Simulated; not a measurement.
Runs of the program on MgSe. The structure is cubic, space group Fm-3m (No. 225). The conventional cell has a = 5.451 Å, b = 5.451 Å, c = 5.451 Å, α = 90.00°, β = 90.00°, γ = 90.00°. Se (site symmetry m-3m) has 6 Mg at 2.73 Å as nearest neighbours. Mg (site symmetry m-3m) has 6 Se at 2.73 Å as nearest neighbours.

```tsv
task	level	spin	cell	cutoff (eV)	points for each segment of the path	gap on the mesh (eV)	pressure (GPa)	relaxed volume (Å³/atom)
relaxation of cell and atoms	HSE03	off	relaxed	420	-	2.45	0.0	(b)
band structure	HSE06	off	as given	420	4	2.67	0.9	-
band structure	PBEsol0	off	as given	420	4	3.35	-0.5	-
band structure	HSE03	off	as given	420	4	2.48	1.1	-
relaxation of cell and atoms	HF	off	relaxed	420	-	8.52	0.0	21.71
band structure	B3LYP	off	as given	420	4	3.13	3.1	-
band structure	r2SCAN0	off	as given	500	4	3.83	0.4	-
relaxation of cell and atoms	HSEsol	off	relaxed	420	-	2.65	0.0	20.13
relaxation of cell and atoms	PBEsol0	off	relaxed	420	-	3.36	0.0	20.11
band structure	HF	off	as given	420	4	8.73	5.0	-
single point	HSE06	SOC, no magnetisation	as given	420	-	2.53	0.9	-
band structure	HSEsol	off	as given	420	4	2.64	(a)	-
```

Alike in all rows: potentials or basis built-in PAW; k mesh 4 × 4 × 4; smearing fermi-dirac 0.05 eV; the mesh is coarse, so values aren't converged.

Question: Estimate the missing entries.

Answer: (a) -0.4; (b) 20.58.

Caveats: all runs use coarse meshes; the PAW data sets come from PBE, with cores solved anew for the run's functional, which leaves a small shift of forces and pressure; the thresholds are loose for stress (some runs); the plane-wave basis is chosen anew once the cell has moved, so the energies of steps on either side of that aren't comparable (some runs).

A k mesh can miss the band edges, and rows without SOC leave out spin-orbit coupling on Se.

Run times: 12 timed runs behind this (inputs of 2 atoms) took 12 to 57 s of wall time each (median 27 s), on 2 threads of AMD EPYC 7R13 (Zen 3) or Arm Neoverse V1, plus one NVIDIA H100 GPU for 11 of the runs. Of these: HSE03 band structure, 12 s on one NVIDIA H100 GPU, with 2 threads; HSEsol band structure, 17 s on one NVIDIA H100 GPU, with 2 threads; HF cell relaxation, 32 s on 2 threads; HSE06 single point with spin-orbit coupling, 57 s on one NVIDIA H100 GPU, with 2 threads. Each time covers all that its run computed. The hosts were shared, and the program was a development build.
